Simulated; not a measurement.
The system is IrO2.

```
Ir O
1.0
     4.90337    0.00000    0.00000
     0.00000    4.90337    0.00000
     0.00000    0.00000    4.90337
Ir O
4 8
Cartesian
  0.0000 0.0000 0.0000
  0.0000 2.4517 2.4517
  2.4517 0.0000 2.4517
  2.4517 2.4517 0.0000
  1.7155 1.7155 1.7155
  3.1879 4.1672 0.7362
  0.7362 3.1879 4.1672
  4.1672 0.7362 3.1879
  3.1879 3.1879 3.1879
  1.7155 0.7362 4.1672
  4.1672 1.7155 0.7362
  0.7362 4.1672 1.7155
```

Measurements of this composition are mostly on another form, of space group No. 136.

```yaml
Program: an electronic-structure code
Task: relaxation of cell and atoms
Functional: BLYP
Potentials_or_basis: built-in PAW
Cutoff: "420 eV (not typed: the program's choice for these potentials)"
k_mesh: 6 × 6 × 6
Occupations: fermi-dirac, width 0.05 eV
Spin: no spin polarisation
```

At the start: volume 9.82 Å³/atom.

How do energy, volume and symmetry change on relaxing?

It ends after 7 steps and the volume is 10.33 Å³/atom (+5.1 %); space group Pa-3 (No. 205, to 0.05 Å).

Step by step:
```csv
step,energy change (eV),largest force (eV/Å),volume (Å³)
1,0.0000,0.0225,117.89
2,-0.2167,0.0381,123.72
3,-0.2182,0.0019,123.65
4,-0.2644,0.0018,123.65
5,-0.2634,0.0003,123.89
6,-0.2633,0.0000,123.92
7,-0.2644,0.0000,123.92
```

Final structure:
```yaml
crystal:
  lattice:
    - [4.98557, 0.00000, 0.00000]
    - [0.00000, 4.98557, 0.00000]
    - [0.00000, 0.00000, 4.98557]
  atoms:
    - { symbol: Ir, position: [0.00000, 0.00000, 0.00000] }
    - { symbol: Ir, position: [0.00000, 0.50000, 0.50000] }
    - { symbol: Ir, position: [0.50000, 0.00000, 0.50000] }
    - { symbol: Ir, position: [0.50000, 0.50000, 0.00000] }
    - { symbol: O, position: [0.34840, 0.34840, 0.34840] }
    - { symbol: O, position: [0.65160, 0.84840, 0.15160] }
    - { symbol: O, position: [0.15160, 0.65160, 0.84840] }
    - { symbol: O, position: [0.84840, 0.15160, 0.65160] }
    - { symbol: O, position: [0.65160, 0.65160, 0.65160] }
    - { symbol: O, position: [0.34840, 0.15160, 0.84840] }
    - { symbol: O, position: [0.84840, 0.34840, 0.15160] }
    - { symbol: O, position: [0.15160, 0.84840, 0.34840] }
```

Caveat: the plane-wave basis is chosen anew once the cell has moved, so the energies of steps on either side of that aren't comparable; the pressure holds a Pulay correction of +1.0 GPa for the finite cutoff; the PAW data sets come from PBE, with cores solved anew for the run's functional, which leaves a small shift of forces and pressure.

A run of the BLYP cell relaxation behind this (12 atoms in its input) needed 26 s on 4 threads of Arm Neoverse V1, with a peak memory of 0.59 GiB. Command: `dft run input.yaml --threads 4 --pin off --max-ram 11264MiB --backend cpu --events-out ev --progress --plain --runs-dir out`. The host was shared, so the time is rough. The program was a development build.
